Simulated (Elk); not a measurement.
## BN: equation of state with PBEsol

**Measured values to compare with.**

“Effect of nanostructuration on compressibility of cubic BN”, 2012, arxiv:1208.3664 quotes, for a bulk crystal of BN at 300 K: bulk modulus 395 ± 2 GPa.

Crystal: BN.

```
N B
1.0
     0.00000    1.81300    1.81300
     1.81300    0.00000    1.81300
     1.81300    1.81300    0.00000
N B
1 1
Direct
  0.25000 0.25000 0.25000
  0.00000 0.00000 0.00000
```

The cell is a database's computed one.

```json
{"Program": "Elk 11.2.3 (patched build)", "Task": "equation of state", "Functional": "PBEsol", "Potentials or basis": "APW+lo converged", "rgkmax": "10", "k mesh": "13 × 13 × 13", "Occupations": "fermi-dirac, width 0.05 eV", "Spin": "no spin polarisation"}
```

```yaml
Equilibrium_volume: 5.86 Å³/atom
Bulk_modulus: 386 GPa
Pressure_derivative_of_the_bulk_modulus: 3.7
```

Energy against volume, from the lowest point:
| volume (Å³/atom) | energy (meV/atom) |
| --- | --- |
| 5.602 | 14.85 |
| 5.721 | 4.16 |
| 5.840 | 0.00 |
| 5.959 | 1.79 |
| 6.078 | 8.99 |
| 6.198 | 21.11 |
| 6.317 | 37.70 |

All runs of the series together: 51 min on 2 threads of Arm Neoverse V2, on a shared host.

A measured bulk modulus of BN is 395 GPa (300 K; quoted in “Effect of nanostructuration on compressibility of cubic BN”, 2012, arxiv:1208.3664); the calculated 386 GPa misses it by -2.3 %. The fit is for a static lattice scaled at fixed shape and fixed fractional positions.
